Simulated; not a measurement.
Crystal: Mo2N.

```
CELL_PARAMETERS angstrom
-2.10000 2.10000 4.00000
2.10000 -2.10000 4.00000
2.10000 2.10000 -4.00000
ATOMIC_POSITIONS crystal
Mo 0.74200 0.74200 0.00000
Mo 0.49200 0.99200 0.50000
Mo 0.00800 0.50800 0.50000
Mo 0.25800 0.25800 0.00000
N 0.75000 0.25000 0.50000
N 0.00000 0.00000 0.00000
```

| Quantity | Value |
| --- | --- |
| Program | unnamed code |
| Task | relaxation of cell and atoms |
| Functional | r2SCAN |
| Potentials or basis | built-in PAW |
| Cutoff | 500 eV (not typed: the program's choice for these potentials) |
| k mesh | 9 × 9 × 9 |
| Occupations | fermi-dirac, width 0.05 eV |
| Spin | no spin polarisation |

At the start: volume 11.76 Å³/atom.

How do energy, volume and symmetry change on relaxing?

It ends after 6 steps and the volume is 11.96 Å³/atom (+1.7 %); space group I4_1/amd (No. 141, to 0.05 Å).

Step by step:
| step | energy change (eV) | largest force (eV/Å) | volume (Å³) |
| --- | --- | --- | --- |
| 1 | 0.0000 | 0.5242 | 70.56 |
| 2 | -0.0640 | 0.1950 | 72.29 |
| 3 | -0.0703 | 0.1831 | 71.33 |
| 4 | -0.0767 | 0.0054 | 71.76 |
| 5 | -0.0768 | 0.0020 | 71.73 |
| 6 | -0.0775 | 0.0018 | 71.73 |

Final structure:
```
Mo N
1.0
    -2.12831    2.12831    3.95910
     2.12831   -2.12831    3.95910
     2.12831    2.12831   -3.95910
Mo N
4 2
Direct
  0.73621 0.73621 0.00000
  0.48621 0.98621 0.50000
  0.01379 0.51379 0.50000
  0.26379 0.26379 0.00000
  0.75000 0.25000 0.50000
  0.00000 0.00000 0.00000
```

Caveat: the plane-wave basis is chosen anew once the cell has moved, so the energies of steps on either side of that aren't comparable; the PAW data sets come from PBE, with cores solved anew for the run's functional, which leaves a small shift of forces and pressure.

Timing: the r2SCAN cell relaxation behind this (6 atoms in its input) took 92 s of wall time on 2 threads of Arm Neoverse V1, with a peak memory of 0.78 GiB. Command: `dft run input.yaml --threads 2 --pin off --max-ram 5632MiB --backend cpu --events-out ev --progress --plain --runs-dir out`. The host was shared, so the time is rough. The program was a development build.
